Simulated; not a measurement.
# ThCN (P-3m1): zero-pressure volume and bulk modulus with PBEsol

The task here is to estimate one member of a computed series from the others.

Program: an electronic-structure code. Level of theory: DFT PBEsol, scalar-relativistic, plane waves, PAW. These are calculated values, not measurements.

6 further runs of the same task are left out: 6 set aside as unsound or not needed.

### The structure to begin with

Symmetry: P-3m1, No. 164, trigonal system. Conventional cell: a = 4.006 Å, b = 4.006 Å, c = 7.414 Å, α = 90.00°, β = 90.00°, γ = 120.00°. Around C (site symmetry 3m) lie 1 C at 1.26 Å. Around N (site symmetry 3m) lie 4 Th at 2.36 to 2.38 Å. Around Th (site symmetry 3m) lie 4 N at 2.36 to 2.38 Å.

Coordinates:

```xyz
6
Lattice="3.4672 -2.0029 0.1189 3.4672 2.0029 0.1189 -0.2562 0.0000 7.4099" Properties=species:S:1:pos:R:3 pbc="T T T"
C     3.3618    0.0000    3.1937
C     3.3164    0.0000    4.4539
N     0.9301    0.0000    6.5547
N     5.7481    0.0000    1.0928
Th    5.5726    0.0000    6.1478
Th    1.1056    0.0000    1.4998
```

An earlier run at PBE left this cell at 17.173 Å³/atom and -0.01 GPa (6×6×4 mesh), mesh gap 2.00 eV.

The first run:

File input.yaml:

```yaml
crystal:
  lattice:
    - [3.4672313589, -2.0029024576, 0.118850779]
    - [3.4672313589, 2.0029024576, 0.118850779]
    - [-0.2562381424, 0.0, 7.4098677836]
  atoms:
    - { symbol: C, position: [0.500131125, 0.500131125, 0.4149578748] }
    - { symbol: C, position: [0.499868875, 0.499868875, 0.5850421252] }
    - { symbol: "N", position: [0.1666229499, 0.1666229499, 0.8792492752] }
    - { symbol: "N", position: [0.8333770501, 0.8333770501, 0.1207507248] }
    - { symbol: Th, position: [0.8332793005, 0.8332793005, 0.8029483332] }
    - { symbol: Th, position: [0.1667206995, 0.1667206995, 0.1970516668] }
basis:
  ecutwfc: 420
  ecutrho_ratio: 4
kpoints:
  mp_grid: { grid: [6, 6, 4] }
hamiltonian:
  xc: pbesol
scf:
  occupations: { method: gaussian, width: 0.05 }
output:
  forces: true
  stress: true
  eigenvalues: true
relax:
  f_tol: 0.02
  max_steps: 40
  cell: { stress_tol: 0.2, fix: [volume] }
```

The run is started by

```bash
> dft run input.yaml --threads 8 --pin off --max-ram 12288MiB --backend cpu --events-out ev --progress --plain --runs-dir out
```

Among the steps run: At the given cell; Stepping to 16.751 Å³/atom; Stepping to 16.595 Å³/atom; Volume × 0.98 of the new zero; Volume × 1.02 of the new zero; Volume × 1.04 of the new zero; Volume × 1.06 of the new zero.

One table of the session follows, with a row left open; its other results are not shown here.

It belongs to the step «Energy and pressure against volume». 

| volume (Å³/atom) | energy (meV/atom) | pressure (GPa) |
| --- | --- | --- |
| 16.264 | 2.36 | 2.37 |
| 16.595 | 0.00 | -0.02 |
| 16.927 | ? | ? |
| 17.259 | 8.98 | -4.19 |
| 17.591 | 19.54 | -5.99 |

**Question.** Estimate the row for volume (Å³/atom) = 16.927.

Worked estimate for «energy (meV/atom)». A straight line through the neighbours (16.595, 0.00) and (17.259, 8.98) gives 0.00 + (8.98 − 0.00) × (16.927 − 16.595) / (17.259 − 16.595) = 4.49; a parabola fitted to 4 rows on both sides gives 2.33.

As computed: energy (meV/atom): 2.35; pressure (GPa): -2.21. In «energy (meV/atom)» the line misses by +2.14 and the parabola by -0.02.

Wall times with 6 atoms in the input, where recorded: PBE fixed-volume relaxation, 7.1 s; PBEsol fixed-volume relaxation (7 runs), 7 to 9 s each. They ran on 8 threads of Arm Neoverse V1. The times give a sense of scale, and aren't a controlled comparison. The hosts were shared, so the times are rough. The program was a development build.
